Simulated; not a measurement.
Runs of the program on TaF3. It takes space group Pm-3m (No. 221, cubic). The conventional cell has a = 3.901 Å, b = 3.901 Å, c = 3.901 Å, α = 90.00°, β = 90.00°, γ = 90.00°. Ta (site symmetry m-3m) is surrounded by 6 F at 1.95 Å. F (site symmetry 4/mmm) is surrounded by 2 Ta at 1.95 Å.

```tsv
level	gap on the mesh (eV)	pressure (GPa)	relaxed volume (Å³/atom)
PBE	none	0.0	17.55
PBE+D4	none	0.0	(a)
PBE+D3(BJ)-ATM	none	0.0	17.39
PBE+D3(BJ)	none	0.0	17.37
```

Alike in all rows: task relaxation of cell and atoms; potentials or basis built-in PAW; no spin polarisation; cell relaxed; k mesh 7 × 7 × 7; cutoff (eV) 420; smearing fermi-dirac 0.05 eV.

Problem. Estimate the missing entries.

Solution. (a) 17.42.

Caveats: the volume moved by over 15 %; the plane-wave basis is chosen anew once the cell has moved, so the energies of steps on either side of that aren't comparable; pairwise dispersion overbinds metals, which lowers pressure and volume (some runs).

A k mesh can miss the band edges, and the runs leave out spin-orbit coupling on Ta.

A gap of «none» marks a metal or a gap under the smearing width.

Timing: 4 timed runs behind this (inputs of 4 atoms) took 9.7 to 14 s of wall time each, on 2 threads of Arm Neoverse V1. Among them: PBE+D3(BJ) cell relaxation, 9.7 s; PBE cell relaxation, 13 s; PBE+D4 cell relaxation, 14 s. Each time covers all that its run computed. The hosts were shared, so the times are rough. The program was a development build.
